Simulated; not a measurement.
Input, command and steps of a relaxation.

```yaml
crystal:
  lattice:
    - [5.8532772378, 0.0, 0.0]
    - [0.0, 3.5130188159, 0.0]
    - [0.0, 0.0, 6.9037242765]
  atoms:
    - { symbol: Ca, position: [0.2490701153, 0.25, 0.8871968622] }
    - { symbol: Ca, position: [0.7509298847, 0.75, 0.1128031378] }
    - { symbol: Ca, position: [0.7490701153, 0.25, 0.6128031378] }
    - { symbol: Ca, position: [0.2509298847, 0.75, 0.3871968622] }
    - { symbol: F, position: [0.4772030584, 0.25, 0.1657451448] }
    - { symbol: F, position: [0.5227969416, 0.75, 0.8342548552] }
    - { symbol: F, position: [0.9772030584, 0.25, 0.3342548552] }
    - { symbol: F, position: [0.0227969416, 0.75, 0.6657451448] }
    - { symbol: F, position: [0.6428614174, 0.75, 0.4269563313] }
    - { symbol: F, position: [0.3571385826, 0.25, 0.5730436687] }
    - { symbol: F, position: [0.1428614174, 0.75, 0.0730436687] }
    - { symbol: F, position: [0.8571385826, 0.25, 0.9269563313] }
basis:
  ecutwfc: 420
kpoints:
  mp_grid: { grid: [4, 6, 4] }
hamiltonian:
  xc: lda
scf:
  occupations: { method: gaussian, width: 0.02 }
output:
  forces: true
  stress: true
  eigenvalues: true
relax:
  adjacent_minimum: "off"
  f_tol: 0.01
  max_steps: 30
  cell: { stress_tol: 0.1, fix: [volume] }
```

```bash
dft run input.yaml --threads 2 --pin off --max-ram 5120MiB --backend cpu --events-out ev --progress --plain --runs-dir out
```

The calculation used an electronic-structure code, DFT LDA, scalar-relativistic, plane waves, PAW.

The volume is held at 1.03 times that of the relaxed cell.

Of 5 frames 4 are shown, positions in Å and forces in eV/Å; the SCF threshold varies from step to step. Steps run on the plane waves of an earlier cell, with a Pulay correction in the pressure. The basis is chosen afresh for the last frame, the zero of the energies, and at times for earlier ones too; energy and pressure can step there, also at an unchanged geometry. Where two frames share a geometry here, they differ by under 2 meV/atom and 0.3 GPa.

```xyz
12
Lattice="5.8533 0.0000 0.0000 0.0000 3.5130 0.0000 0.0000 0.0000 6.9037" Properties=species:S:1:pos:R:3:forces:R:3 pbc="T T T" step=1 free_energy_over_end_meV_per_atom=0.46 pressure_GPa=-3.08
Ca    1.4579    0.8783    6.1250    0.0014    0.0000    0.0541
Ca    4.3954    2.6348    0.7788   -0.0014    0.0000   -0.0541
Ca    4.3845    0.8783    4.2306    0.0014    0.0000   -0.0541
Ca    1.4688    2.6348    2.6731   -0.0014    0.0000    0.0541
F     2.7932    0.8783    1.1443    0.0208    0.0000   -0.0597
F     3.0601    2.6348    5.7595   -0.0208    0.0000    0.0597
F     5.7198    0.8783    2.3076    0.0208    0.0000    0.0597
F     0.1334    2.6348    4.5961   -0.0208    0.0000   -0.0597
F     3.7628    2.6348    2.9476   -0.0022    0.0000    0.0021
F     2.0904    0.8783    3.9561    0.0022    0.0000   -0.0021
F     0.8362    2.6348    0.5043   -0.0022    0.0000   -0.0021
F     5.0171    0.8783    6.3995    0.0022    0.0000    0.0021
12
Lattice="5.8647 0.0000 0.0000 0.0000 3.5106 0.0000 0.0000 0.0000 6.8951" Properties=species:S:1:pos:R:3:forces:R:3 pbc="T T T" step=2 free_energy_over_end_meV_per_atom=0.24 pressure_GPa=-2.90
Ca    1.4558    0.8776    6.1220    0.0431    0.0000    0.0374
Ca    4.4089    2.6329    0.7731   -0.0431    0.0000   -0.0374
Ca    4.3881    0.8776    4.2206    0.0431    0.0000   -0.0374
Ca    1.4766    2.6329    2.6745   -0.0431    0.0000    0.0374
F     2.8079    0.8776    1.1306    0.0065    0.0000   -0.0089
F     3.0569    2.6329    5.7645   -0.0065    0.0000    0.0089
F     5.7402    0.8776    2.3170    0.0065    0.0000    0.0089
F     0.1245    2.6329    4.5781   -0.0065    0.0000   -0.0089
F     3.7695    2.6329    2.9389   -0.0188    0.0000    0.0050
F     2.0953    0.8776    3.9562    0.0188    0.0000   -0.0050
F     0.8371    2.6329    0.5086   -0.0188    0.0000   -0.0050
F     5.0276    0.8776    6.3864    0.0188    0.0000    0.0050
12
Lattice="5.8600 0.0000 0.0000 0.0000 3.5143 0.0000 0.0000 0.0000 6.8934" Properties=species:S:1:pos:R:3:forces:R:3 pbc="T T T" step=3 free_energy_over_end_meV_per_atom=0.10 pressure_GPa=-2.80
Ca    1.4586    0.8786    6.1264    0.0282    0.0000    0.0225
Ca    4.4014    2.6357    0.7670   -0.0282    0.0000   -0.0225
Ca    4.3885    0.8786    4.2137    0.0282    0.0000   -0.0225
Ca    1.4714    2.6357    2.6797   -0.0282    0.0000    0.0225
F     2.8081    0.8786    1.1268    0.0081    0.0000   -0.0002
F     3.0519    2.6357    5.7666   -0.0081    0.0000    0.0002
F     5.7381    0.8786    2.3199    0.0081    0.0000    0.0002
F     0.1219    2.6357    4.5735   -0.0081    0.0000   -0.0002
F     3.7637    2.6357    2.9354   -0.0078    0.0000    0.0007
F     2.0963    0.8786    3.9580    0.0078    0.0000   -0.0007
F     0.8337    2.6357    0.5113   -0.0078    0.0000   -0.0007
F     5.0263    0.8786    6.3821    0.0078    0.0000    0.0007
12
Lattice="5.8489 0.0000 0.0000 0.0000 3.5216 0.0000 0.0000 0.0000 6.8920" Properties=species:S:1:pos:R:3:forces:R:3 pbc="T T T" step=5 free_energy_over_end_meV_per_atom=0.00 pressure_GPa=-2.64
Ca    1.4622    0.8804    6.1371    0.0006    0.0000   -0.0011
Ca    4.3867    2.6412    0.7549   -0.0006    0.0000    0.0011
Ca    4.3867    0.8804    4.2010    0.0006    0.0000    0.0011
Ca    1.4622    2.6412    2.6911   -0.0006    0.0000   -0.0011
F     2.8132    0.8804    1.1255   -0.0070    0.0000   -0.0089
F     3.0357    2.6412    5.7665    0.0070    0.0000    0.0089
F     5.7376    0.8804    2.3205   -0.0070    0.0000    0.0089
F     0.1113    2.6412    4.5716    0.0070    0.0000   -0.0089
F     3.7558    2.6412    2.9282   -0.0029    0.0000    0.0020
F     2.0931    0.8804    3.9639    0.0029    0.0000   -0.0020
F     0.8313    2.6412    0.5178   -0.0029    0.0000   -0.0020
F     5.0176    0.8804    6.3742    0.0029    0.0000    0.0020
```

Time: 2.1 min on 2 threads of AMD EPYC (Zen 3), with other jobs on the host, peak memory 0.56 GiB.